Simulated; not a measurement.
The system is BaTl2.

```
CELL_PARAMETERS angstrom
5.29411 0.00000 0.00000
-2.64705 4.58483 0.00000
0.00000 0.00000 8.62834
ATOMIC_POSITIONS crystal
Tl 0.33333 0.66667 0.04627
Tl 0.66667 0.33333 0.54627
Tl 0.66667 0.33333 0.95373
Tl 0.33333 0.66667 0.45373
Ba 0.00000 0.00000 0.75000
Ba 0.00000 0.00000 0.25000
```

The cell comes from a database or a generator and needn't be the stable form of this composition.

| Quantity | Value |
| --- | --- |
| Program | unnamed code |
| Task | single point |
| Functional | PBE |
| Potentials or basis | built-in PAW |
| Cutoff | 420 eV (not typed: the program's choice for these potentials) |
| k mesh | 6 × 6 × 3 |
| Occupations | fermi-dirac, width 0.05 eV |
| Spin | no spin polarisation |

On this cell: pressure 0.9 GPa; largest force 0.014 eV/Å; band gap on the k mesh none (metal or under the smearing width).

The same run follows on a disturbed copy (atoms moved at random, drawn with an rms of 0.05 Å):

```
Tl Ba
1.0
     5.29411    0.00000    0.00000
    -2.64705    4.58483    0.00000
     0.00000    0.00000    8.62834
Tl Ba
4 2
Direct
  0.33559 0.65963 0.04137
  0.67246 0.32606 0.54536
  0.67279 0.33781 0.94927
  0.33563 0.66339 0.45072
  0.98591 0.98983 0.75692
  0.99333 0.99219 0.24738
```

Task: What changes?

Result: The energy (extrapolated to zero smearing) moves by +5.4 meV/atom; pressure 0.9 GPa; largest force 0.363 eV/Å; band gap on the k mesh none (metal or under the smearing width).

Forces on the atoms (eV/Å):
```
Tl  -0.092  0.112  0.066
Tl  -0.178  0.039 -0.032
Tl  -0.064 -0.230  0.087
Tl   0.016 -0.070  0.066
Ba   0.214  0.113 -0.271
Ba   0.103  0.035  0.084
```

Stress tensor (GPa, compression positive):
```
 1.04 -0.10  0.00
-0.10  1.15 -0.09
 0.00 -0.09  0.63
```

Of two timed runs behind this (PBE single point; inputs of 6 atoms), the shorter took 6.4 s of wall time and the longer 36 s, on 2 threads of Arm Neoverse N1. Launch command: `dft run input.yaml --threads 2 --pin off --max-ram 5120MiB --backend cpu --events-out ev --progress --plain --runs-dir out`. The hosts were shared, so the times are rough. The program was a development build.
